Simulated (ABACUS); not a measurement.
# TlCl (Fm-3m) in ABACUS: a series of runs, part 2 of 2

ABACUS 3.10.1. Earlier steps stand in the parts before.

**3. Equation of state, PBE, 32.04 Å³/atom (volume scaled by 0.96)**

Input file INPUT:

```
INPUT_PARAMETERS
suffix              TlCl
calculation         scf
basis_type          lcao
pseudo_dir          ./
orbital_dir         ./
symmetry            1
dft_functional      pbe
ecutwfc             100
pseudo_rcut         10
nspin               1
nbands              14
ks_solver           genelpa
smearing_method     fd
smearing_sigma      0.00367493
scf_thr             1e-07
scf_nmax            100
mixing_type         broyden
mixing_beta         0.7
cal_force           1
cal_stress          1
out_mul             1
```

Input file STRU:

```
ATOMIC_SPECIES
Tl 204.3800 Tl.upf
Cl 35.4500 Cl.upf

NUMERICAL_ORBITAL
Tl_confined-atom_8au_3s3p3d1f.orb
Cl_confined-atom_7au_3s3p2d1f.orb

LATTICE_CONSTANT
1.8897261246

LATTICE_VECTORS
0.0000000000 3.1760379876 3.1760379876
3.1760379876 0.0000000000 3.1760379876
3.1760379876 3.1760379876 0.0000000000

ATOMIC_POSITIONS
Direct

Tl
0.0
1
0.0000000000 0.0000000000 0.0000000000 1 1 1

Cl
0.0
1
0.5000000000 0.5000000000 0.5000000000 1 1 1
```

Input file KPT:

```
K_POINTS
0
Gamma
7 7 7 0 0 0
```

Potentials or basis: PseudoDojo NC SR 0.4.1 PBE standard, TZDP LCAO (the cutoffs set its grid).

Started as:

```bash
$ OMP_NUM_THREADS=1 mpirun -np 4 abacus > log
```

It took 8 s on 4 MPI ranks of AMD EPYC 7B13 (Zen 3), shared host; peak memory 0.56 GiB.

The run converged. Its results:

```yaml
Free_energy: -2102.8821 eV
Pressure: 1.9 GPa
Band_gap_on_the_k_mesh: 2.63 eV, direct
Mulliken_charges: Tl +0.38; Cl -0.38 e
```

Caveat: the atomic orbitals were generated for these runs and aren't a published set; Mulliken charges move with the basis; spin-orbit coupling is left out, which as a rule narrows the gap of such compounds by several tenths of an eV; an odd mesh through Γ misses points on the zone boundary, where band edges often lie; the basis of atomic orbitals isn't converged, which shifts pressures, moduli and gaps.

**4. Equation of state, PBE, 32.70 Å³/atom (volume scaled by 0.98)**

INPUT is that of step 3.

Changes to STRU since step 3:

```diff
@@ -12,5 +12,5 @@
 LATTICE_VECTORS
-0.0000000000 3.1760379876 3.1760379876
-3.1760379876 0.0000000000 3.1760379876
-3.1760379876 3.1760379876 0.0000000000
+0.0000000000 3.1979423901 3.1979423901
+3.1979423901 0.0000000000 3.1979423901
+3.1979423901 3.1979423901 0.0000000000
```

KPT is that of step 3.

Started as:

```bash
$ OMP_NUM_THREADS=1 mpirun -np 4 abacus > log
```

Wall time 7.8 s (4 MPI ranks of AMD EPYC 7B13 (Zen 3), shared host); peak memory 0.56 GiB.

Results (log left out):

| Item | Value |
| --- | --- |
| Free energy | -2102.8956 eV |
| Pressure | 1.4 GPa |
| Band gap on the k mesh | 2.69 eV, direct |
| Mulliken charges | Tl +0.41; Cl -0.41 e |

Caveat: the atomic orbitals were generated for these runs and aren't a published set; Mulliken charges move with the basis; spin-orbit coupling is left out, which as a rule narrows the gap of such compounds by several tenths of an eV; an odd mesh through Γ misses points on the zone boundary, where band edges often lie; the basis of atomic orbitals isn't converged, which shifts pressures, moduli and gaps.

**5. Equation of state, PBE, 33.37 Å³/atom**

INPUT is that of step 4.

Changes to STRU since step 4:

```diff
@@ -12,5 +12,5 @@
 LATTICE_VECTORS
-0.0000000000 3.1979423901 3.1979423901
-3.1979423901 0.0000000000 3.1979423901
-3.1979423901 3.1979423901 0.0000000000
+0.0000000000 3.2195507644 3.2195507644
+3.2195507644 0.0000000000 3.2195507644
+3.2195507644 3.2195507644 0.0000000000
```

KPT is that of step 4.

Started as:

```bash
$ OMP_NUM_THREADS=1 mpirun -np 4 abacus > log
```

Wall time 8.1 s (4 MPI ranks of AMD EPYC 7B13 (Zen 3), shared host); peak memory 0.56 GiB.

Results (log left out):

* Free energy: -2102.9050 eV
* Pressure: 0.9 GPa
* Band gap on the k mesh: 2.75 eV, direct
* Mulliken charges: Tl +0.43; Cl -0.43 e

Caveat: the atomic orbitals were generated for these runs and aren't a published set; Mulliken charges move with the basis; spin-orbit coupling is left out, which as a rule narrows the gap of such compounds by several tenths of an eV; an odd mesh through Γ misses points on the zone boundary, where band edges often lie; the basis of atomic orbitals isn't converged, which shifts pressures, moduli and gaps.

**6. Equation of state, PBE, 34.04 Å³/atom (volume scaled by 1.02)**

INPUT is that of step 5.

Changes to STRU since step 5:

```diff
@@ -12,5 +12,5 @@
 LATTICE_VECTORS
-0.0000000000 3.2195507644 3.2195507644
-3.2195507644 0.0000000000 3.2195507644
-3.2195507644 3.2195507644 0.0000000000
+0.0000000000 3.2408729140 3.2408729140
+3.2408729140 0.0000000000 3.2408729140
+3.2408729140 3.2408729140 0.0000000000
```

KPT is that of step 5.

Potentials or basis: PseudoDojo NC SR 0.4.1 PBE standard, TZDP LCAO (the cutoffs set its grid).

Started as:

```bash
$ OMP_NUM_THREADS=1 mpirun -np 4 abacus > log
```

Run time: 8 s. Hardware: 4 MPI ranks of AMD EPYC 7B13 (Zen 3), shared host; peak memory 0.56 GiB.

It converged, with:

- Free energy: -2102.9107 eV
- Pressure: 0.5 GPa
- Band gap on the k mesh: 2.80 eV, direct
- Mulliken charges: Tl +0.45; Cl -0.45 e

Caveat: the atomic orbitals were generated for these runs and aren't a published set; Mulliken charges move with the basis; spin-orbit coupling is left out, which as a rule narrows the gap of such compounds by several tenths of an eV; an odd mesh through Γ misses points on the zone boundary, where band edges often lie; the basis of atomic orbitals isn't converged, which shifts pressures, moduli and gaps.

**7. Equation of state, PBE, 34.71 Å³/atom (volume scaled by 1.04)**

INPUT is that of step 6.

Changes to STRU since step 6:

```diff
@@ -12,5 +12,5 @@
 LATTICE_VECTORS
-0.0000000000 3.2408729140 3.2408729140
-3.2408729140 0.0000000000 3.2408729140
-3.2408729140 3.2408729140 0.0000000000
+0.0000000000 3.2619181330 3.2619181330
+3.2619181330 0.0000000000 3.2619181330
+3.2619181330 3.2619181330 0.0000000000
```

KPT is that of step 6.

Started as:

```bash
$ OMP_NUM_THREADS=1 mpirun -np 4 abacus > log
```

Run time: 7.8 s. Hardware: 4 MPI ranks of AMD EPYC 7B13 (Zen 3), shared host; peak memory 0.56 GiB.

Results (log left out):

```
Free energy            : -2102.9131 eV
Pressure               : 0.1 GPa
Band gap on the k mesh : 2.85 eV, direct
Mulliken charges       : Tl +0.47; Cl -0.47 e
```

Caveat: the atomic orbitals were generated for these runs and aren't a published set; Mulliken charges move with the basis; spin-orbit coupling is left out, which as a rule narrows the gap of such compounds by several tenths of an eV; an odd mesh through Γ misses points on the zone boundary, where band edges often lie; the basis of atomic orbitals isn't converged, which shifts pressures, moduli and gaps.

**8. Equation of state, PBE, 35.37 Å³/atom (volume scaled by 1.06)**

INPUT is that of step 7.

Changes to STRU since step 7:

```diff
@@ -12,5 +12,5 @@
 LATTICE_VECTORS
-0.0000000000 3.2619181330 3.2619181330
-3.2619181330 0.0000000000 3.2619181330
-3.2619181330 3.2619181330 0.0000000000
+0.0000000000 3.2826952418 3.2826952418
+3.2826952418 0.0000000000 3.2826952418
+3.2826952418 3.2826952418 0.0000000000
```

KPT is that of step 7.

Started as:

```bash
$ OMP_NUM_THREADS=1 mpirun -np 4 abacus > log
```

Wall time 7.6 s (4 MPI ranks of AMD EPYC 7B13 (Zen 3), shared host); peak memory 0.56 GiB.

Results (log left out):

```yaml
Free_energy: -2102.9126 eV
Pressure: -0.2 GPa
Band_gap_on_the_k_mesh: 2.90 eV, direct
Mulliken_charges: Tl +0.48; Cl -0.48 e
```

Caveat: the atomic orbitals were generated for these runs and aren't a published set; Mulliken charges move with the basis; spin-orbit coupling is left out, which as a rule narrows the gap of such compounds by several tenths of an eV; an odd mesh through Γ misses points on the zone boundary, where band edges often lie; the basis of atomic orbitals isn't converged, which shifts pressures, moduli and gaps.

**9. Equation of state, PBE**

Potentials or basis: PseudoDojo NC SR 0.4.1 PBE standard, TZDP LCAO (the cutoffs set its grid).

No new run: the results of the series are fitted here.

What came out:

```
Equilibrium volume                      : 34.92 Å³/atom
Bulk modulus                            : 17.6 GPa
Pressure derivative of the bulk modulus : 5.1 (rough: it moves with the points fitted)
```

Energy against volume, from the lowest point:
```tsv
volume (Å³/atom)	energy (meV/atom)
31.370	24.59
32.037	15.49
32.705	8.74
33.372	4.01
34.040	1.19
34.707	0.00
35.375	0.23
```

Caveat: the atomic orbitals were generated for these runs and aren't a published set; the basis of atomic orbitals isn't converged, which shifts pressures, moduli and gaps. Spin-orbit coupling is left out, which matters for the levels of Tl.
